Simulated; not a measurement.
HfRu (Pm-3m): energy against the cell's spin moment

```
CELL_PARAMETERS angstrom
3.23300 0.00000 0.00000
0.00000 3.23300 0.00000
0.00000 0.00000 3.23300
ATOMIC_POSITIONS crystal
Hf 0.00000 0.00000 0.00000
Ru 0.50000 0.50000 0.50000
```

The source of the geometry is a structure as deposited in COD; atoms and cell stay fixed.

The runs share PBE, 9×9×9 k mesh, Fermi–Dirac smearing of 0.08 eV. PAW means the program on its default frozen-core files; LAPW is all-electron LAPW. Site moments are integrated in spheres about the atoms, whose radii differ between the methods. Start moments of the first PAW run (μB): Hf1 0.6, Ru2 1.5.

Each run fixes M = N↑ − N↓ with two Fermi levels; the holding field B = (E_F↑ − E_F↓)/2μB is the slope of the free energy against M over μB. Energies count from each method's free run. The held moment starts spread evenly over Hf1, Ru2.

**Question.** Does the cell keep a net moment when the moments are free, and how does its energy change with a held moment?

**Answer.** The free run has no net moment (M = 0.00 μB). 
```json
{"M (μB/cell)": "0.00", "ΔF PAW (meV/cell)": "0.0", "ΔF LAPW (meV/cell)": "0.0", "B, PAW (T)": "–", "largest site moment, PAW (μB)": "0.00", "pressure, PAW (GPa)": "2.7"}
{"M (μB/cell)": "0.10", "ΔF PAW (meV/cell)": "+11.9", "ΔF LAPW (meV/cell)": "+11.9", "B, PAW (T)": "+3923", "largest site moment, PAW (μB)": "0.04", "pressure, PAW (GPa)": "2.9"}
{"M (μB/cell)": "0.30", "ΔF PAW (meV/cell)": "+82.1", "ΔF LAPW (meV/cell)": "+82.1", "B, PAW (T)": "+7859", "largest site moment, PAW (μB)": "0.16", "pressure, PAW (GPa)": "2.9"}
{"M (μB/cell)": "0.60", "ΔF PAW (meV/cell)": "+261.0", "ΔF LAPW (meV/cell)": "–", "B, PAW (T)": "+12947", "largest site moment, PAW (μB)": "0.33", "pressure, PAW (GPa)": "3.6"}
{"M (μB/cell)": "1.00", "ΔF PAW (meV/cell)": "+593.6", "ΔF LAPW (meV/cell)": "–", "B, PAW (T)": "+15286", "largest site moment, PAW (μB)": "0.62", "pressure, PAW (GPa)": "5.9"}
{"M (μB/cell)": "1.60", "ΔF PAW (meV/cell)": "+1163.1", "ΔF LAPW (meV/cell)": "+1162.4", "B, PAW (T)": "+17659", "largest site moment, PAW (μB)": "0.99", "pressure, PAW (GPa)": "9.5"}
{"M (μB/cell)": "2.40", "ΔF PAW (meV/cell)": "+2070.2", "ΔF LAPW (meV/cell)": "–", "B, PAW (T)": "+21311", "largest site moment, PAW (μB)": "1.39", "pressure, PAW (GPa)": "14.9"}
```

**Question.** Check μB·B = dF/dM between M = 0.30 and 0.60 μB with the PAW numbers.

**Answer.** ΔF/ΔM = +178.9 meV / 0.30 = +596.5 meV per μB, which is +10305 T with μB = 0.05788 meV/T. The mean of the two holding fields is +10403 T. The slope equals the mean of B over the step, so the two agree where B(M) is nearly straight between its ends, and here they lie within a tenth of each other.

Separate runs put a uniform field on the spins (g = 2):

```
field (T)  M PAW (μB/cell)  M LAPW (μB/cell)
      300            0.007             0.007
      600            0.014             0.014
```

The runs typed with the search for lower states off end where their start leads. Spin–orbit coupling is left out although heavy atoms are present. The magnetic state is the one that this cell and start allow. It needn't be the compound's measured order, which may need a larger cell or be absent.

Time and hardware: 18 timed runs behind this (inputs of 2 atoms) took 2 to 47 s of wall time each (median 5.3 s), on one thread of Arm Neoverse V2. Launch command: `dft run input.yaml --threads 1 --pin off --max-ram 3072MiB --backend cpu --events-out ev --progress --plain --runs-dir out`. The hosts were shared, and the program was a development build.
